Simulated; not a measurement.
**Ag3AuS2, one structure, two calculations**

Cell: a COD entry, atoms as given.

```cif
data_Ag3AuS2
_symmetry_space_group_name_H-M 'P4_132'
_symmetry_Int_Tables_number 213
_cell_length_a 9.7200
_cell_length_b 9.7200
_cell_length_c 9.7200
_cell_angle_alpha 90.000
_cell_angle_beta 90.000
_cell_angle_gamma 90.000
loop_
_atom_site_label
_atom_site_type_symbol
_atom_site_symmetry_multiplicity
_atom_site_Wyckoff_symbol
_atom_site_fract_x
_atom_site_fract_y
_atom_site_fract_z
Ag Ag 24 e 0.3600 0.0420 0.2550
S25 S 8 c 0.3050 0.3050 0.3050
S33 S 8 c 0.9650 0.9650 0.9650
Au Au 8 c 0.1300 0.1300 0.1300
```

One atom of each set is listed.

First run. Level of theory: DFT, PBE, plane waves and PAW, scalar-relativistic, 420 eV cutoff, Γ-centred 3×3×3 k-points, Fermi–Dirac smearing 0.02 eV.

| site | V_zz (10²¹ V/m²) | η |
| --- | --- | --- |
| Ag | -3.48 | 0.91 |
| S25 | 17.39 | 0.00 |
| S33 | 8.27 | 0.00 |
| Au | -7.49 | 0.00 |

Second run. The same atoms and settings, except that the mesh is 4×4×4 and the Fermi–Dirac smearing is 0.05 eV.

Q: Given the first result, estimate the second.

A: 

```json
{"site": "Ag", "V_zz": "-3.47", "η": "0.92", "change of V_zz": "+0.01"}
{"site": "S25", "V_zz": "17.51", "η": "0.00", "change of V_zz": "+0.12"}
{"site": "S33", "V_zz": "8.42", "η": "0.00", "change of V_zz": "+0.15"}
{"site": "Au", "V_zz": "-7.17", "η": "0.00", "change of V_zz": "+0.32"}
```

The largest change of V_zz is on Au, from -7.49 to -7.17. In per cent, |V_zz| changes by 0 on Ag, +1 to +2 on S, -4 on Au (all sites that start above 2).

The largest force is 1.8 eV/Å, so the atoms aren't at the calculated equilibrium and relaxing them would move these values. Spin–orbit coupling is left out, which by the program's warning shifts gradients at and beside heavy atoms such as Au by some per cent, and by up to a factor of two. Semilocal functionals make gaps too small and can close them, so the real compound need not be a metal.

Timing: of two timed runs behind this (inputs of 48 atoms), the shorter took 1.8 min of wall time and the longer 4 min, on 4 threads of Intel Xeon at 2.7 GHz. Launch command: `dft run input.yaml --threads 4 --pin off --max-ram 8192MiB --backend cpu --events-out ev --progress --plain --runs-dir out`. The hosts were shared, and the program was a development build.
